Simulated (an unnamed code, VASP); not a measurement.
TlCl in VASP and in the unnamed code

INCAR

```
SYSTEM = TlCl
  PREC = Accurate
  ENCUT = 600
  EDIFF = 1E-7
  ISMEAR = -1
  SIGMA = 0.05
  LREAL = .False.
  LASPH = .True.
  NELM = 60
  ALGO = Normal
  ISIF = 3
  LWAVE = .False.
  LCHARG = .False.
  GGA = RE
  IVDW = 12
  IBRION = 2
  NSW = 40
  EDIFFG = -0.02
```

File KPOINTS:

```
regular mesh
0
Gamma
  7 7 7
  0 0 0
```

POSCAR

```
TlCl
1.0
    0.0000000000      3.2195507644      3.2195507644
    3.2195507644      0.0000000000      3.2195507644
    3.2195507644      3.2195507644      0.0000000000
Tl Cl
1 1
Direct
    0.0000000000      0.0000000000      0.0000000000
    0.5000000000      0.5000000000      0.5000000000
```

input.yaml

```yaml
crystal:
  lattice:
    - [0.0, 3.2195507644, 3.2195507644]
    - [3.2195507644, 0.0, 3.2195507644]
    - [3.2195507644, 3.2195507644, 0.0]
  atoms:
    - { symbol: Tl, position: [0.0, 0.0, 0.0] }
    - { symbol: Cl, position: [0.5, 0.5, 0.5] }
hamiltonian:
  xc: revpbe
  pseudopotentials: { kind: paw }
  dispersion: d3bj
kpoints:
  mp_grid: { grid: [7, 7, 7] }
scf:
  occupations: { method: fermi_dirac, width: 0.05 }
output:
  forces: true
  stress: true
  eigenvalues: true
relax:
  f_tol: 0.01
  max_steps: 40
  cell: { stress_tol: 0.05 }
```

The cell comes from a database or a generator and needn't be the stable form of this composition.

Alike in both runs: task relaxation of cell and atoms; functional revPBE; dispersion D3(BJ); k mesh 7 × 7 × 7; occupations fermi-dirac, width 0.05 eV; no spin polarisation.

|  | VASP | unnamed code |
| --- | --- | --- |
| version | VASP 6.6.1 | unnamed code |
| potentials or method | VASP PAW PBE potentials, release 64 (Tl_d, Cl) | unnamed-code PAW |
| plane-wave cutoff (eV) | 600 | 420 |
| valence electrons in the cell | 20 | 20 |

```csv
,VASP,unnamed code,unnamed code less VASP
"gap on the k mesh at the Fermi level, each at its own relaxed structure (eV)",3.22,3.21,-0.004
relaxed volume (Å³/atom),38.82,38.87,+0.052
relaxed cell length with the largest relative difference (Å),4.788,4.791,+0.0021
energy change over the relaxation (meV/atom),-79,-80,-1.2
```

Caveats: the volume moved by over 15 %; spin-orbit coupling is left out, which as a rule narrows the gap of such compounds by several tenths of an eV; the PAW data sets were made with another functional, which shifts forces and pressure a little (VASP); an odd mesh through Γ misses points on the zone boundary, where band edges often lie (VASP); odd divisions of the mesh miss points on the zone boundary, where band edges often lie, so the gap on the mesh can be too wide (unnamed code); the plane-wave basis is chosen anew once the cell has moved, so the energies of steps on either side of that aren't comparable (unnamed code); the PAW data sets come from PBE, with cores solved anew for the run's functional, which leaves a small shift of forces and pressure (unnamed code). Expect the measured gap to be larger: semilocal functionals such as revPBE lack the derivative discontinuity.

Run times:

- unnamed code: 6.2 s of wall time on 2 threads of an Arm Neoverse V2, started by `dft run input.yaml --threads 2 --pin off --max-ram 5632MiB --backend cpu --events-out ev --progress --plain --runs-dir out`.

Each time is that of a single run on a host shared with other jobs, which can slow it. The unnamed code's time covers its whole relaxation, of 8 steps. The unnamed code was a development build. These times show the scale of the cost.
